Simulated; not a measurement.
# Calculated with an electronic-structure code: MgTe, settings compared

The input file (plane waves):

```yaml
crystal:
  lattice:
    - [4.504711, 0.0, 0.0]
    - [-2.252356, 3.901199, 0.0]
    - [0.0, 0.0, 7.33752]
  atoms:
    - { symbol: Mg, position: [0.3333, 0.6667, 0.0] }
    - { symbol: Mg, position: [0.6666, 0.3333, 0.5] }
    - { symbol: Te, position: [0.3333, 0.6667, 0.37] }
    - { symbol: Te, position: [0.6666, 0.3333, 0.87] }
  symmetry: { tolerance: 0.0003 }
kpoints:
  mp_grid: { grid: [5, 5, 3], shift: [0, 0, 0] }
magnetization:
  spin_polarized: false
scf:
  occupations: { method: fermi_dirac }
hamiltonian:
  pseudopotentials: { kind: paw }
  xc: pbe
basis:
  ecutwfc: 420
output:
  forces: true
  stress: true
  eigenvalues: true
```

Launch command:

```bash
dft run input.yaml --threads 1 --pin off --max-ram 2560MiB --backend cpu --events-out ev --progress --plain --runs-dir out
```

Origin of the cell: a database entry, scaled a little.

The smearing width isn't typed, so it takes its default of 0.1 eV.

Output of this run (shortened):

```
Warning: the atoms were moved onto the symmetric positions of the space group found under crystal.symmetry.tolerance 3.0e-4 (fractional; no operation is sought that the atoms, as they stand i […]
Pseudopotentials: kind: paw
Pseudopotential: Mg, paw, valence charge 10, recommended cutoff 420 eV (normal), Mg.paw
Pseudopotential: Te, paw, valence charge 16, recommended cutoff 420 eV (normal), Te.paw
Functional definition: PBE
  exchange = pbe_x(kappa = kappa, mu = beta*pi^2/3)
  correlation = pbe_c(beta = beta)
Crystal: 4 atoms, lattice volume = 128.948 Å³
Basis set: ecut = 420 eV, 2539 PW (Γ), exchange–correlation on 64×64×100 points (8 copies of the dense FFT grid, shifted against one another)
Bands: 32, of which v1, the nominal top of the filled ones, is band 26 counted from 1 (25 counted from 0)
Symmetry: 12 space group operations
Space group: P63mc (ITA 186), of the structure as read, at distance tolerance 1.5e-3 Å
[… 5 lines left out …]
Initial density: superposition of atomic densities (neutral atoms: chi_scale 0, normalization atom), corrected by the library's trained network
Functional: x = pbe(κ = 0.804, μ = 0.219515), c = pbe(β = 0.066725)
SCF iter   1: F=—  HF=-17810.966043 eV  Δρ=7.10e-4  dr2=1.08e-3
SCF iter   2: F=—  HF=-17810.963534 eV  Δρ=4.79e-4  dr2=6.18e-4
SCF iter   3: F=—  HF=-17810.963403 eV  Δρ=1.45e-4  dr2=3.56e-5
SCF iter   4: F=—  HF=-17810.963435 eV  Δρ=7.65e-5  dr2=7.56e-6
SCF iter   5: F=—  HF=-17810.963436 eV  Δρ=2.65e-5  dr2=1.03e-6
SCF iter   6: F=-17810.963436 eV  HF=-17810.963436 eV  Δρ=3.72e-6  dr2=2.14e-8
SCF 1 converged in 6 iterations: F = -17810.963436 eV  dr2 = 2.14e-8
SCF converged after 6 iterations
Free energy (F): -17810.963436 eV
Harris-Foulkes:  -17810.963436 eV  (|F-HF|=3.06e-9)
Internal energy: -17810.963436 eV  (E = F + TS)
E sigma→0 (E₀):  -17810.963436 eV
Entropy (-TS):   -0.000000 eV (-0.000 meV/atom)
Fermi energy:    6.211417 eV
--- Per-component energies (eV) ---
  E_band       = -1313.290349
  E_kinetic    = 514.453790
  E_local      = -6526.757467  (includes V_loc(G=0)·N_el)
  E_nonlocal   = -428.033566
  E_hartree    = 3115.172427
  E_xc         = -307.389609
  E_vxc        = -284.249039  (∫ρ·V_xc dr)
  E_paw        = -9911.295673  (= ΣΔE_a)
  E_vpaw       = -819.049075  (= ΣTr[D̂ρ^β])
  E_aug_tail   = -0.000418  (compensation charges beyond the density's cutoff)
  E_ewald      = -4267.112920
  E_smearing   = -0.000000  (= −TS)
  Σ components = -17810.963436   (vs F -17810.963436, Δ=0.00e0)
--- Forces (eV/Å), atoms counted from 1 ---
  atom   1  Mg     0.000000    -0.000000    -0.231139
  atom   2  Mg    -0.000000     0.000000    -0.231139
  atom   3  Te     0.000000    -0.000000     0.231157
  atom   4  Te     0.000000    -0.000000     0.231157
  max |Σ_I F_I| component: 3.69e-5 eV/Å
--- Stress (GPa, compression-positive) ---
        2.252712       0.000000       0.000000
        0.000000       2.252712       0.000000
        0.000000       0.000000       3.526793
  P = ⅓ Tr σ = 2.6774 GPa (26.774 kbar)
```

The same input was run again with these changes:

1. `scf.occupations.method` fermi_dirac → gaussian; `scf.occupations.width` default → 0.025
2. `basis.ecutrho_ratio` default → 9
3. `kpoints.mp_grid.grid` [5, 5, 3] → [2, 2, 1]; `scf.convergence.dr2_threshold` default → 1.0e-09
4. `accuracy` default → "yes please"; `scf.max_iter` default → 60

| run | end | SCF iterations | P (GPa) | max force component (eV/Å) | moment (μB) | ΔE(σ→0) (meV/atom) |
| --- | --- | --- | --- | --- | --- | --- |
| base | converged | 6 | 2.68 | 0.231 | – | 0 |
| 1 | converged | 6 | 2.68 | 0.231 | – | 0.00 |
| 2 | converged | 6 | 2.68 | 0.231 | – | 0.00 |
| 3 | converged | 9 | 3.72 | 0.233 | – | 193.40 |
| 4 | input refused | 0 | – | – | – | – |

Energies are compared only where functional, datasets, charge and starting cell are the same.

Not properties of the system: run 3 (too coarse or loose: `kpoints.mp_grid.grid` = [2, 2, 1]).

Caveats of the base run: no spin-orbit coupling, though heavy elements are present.

Time of the base run: 3.6 s on 1 thread of Arm Neoverse V2, on a shared host, peak memory 0.32 GiB, from the program's own first density.
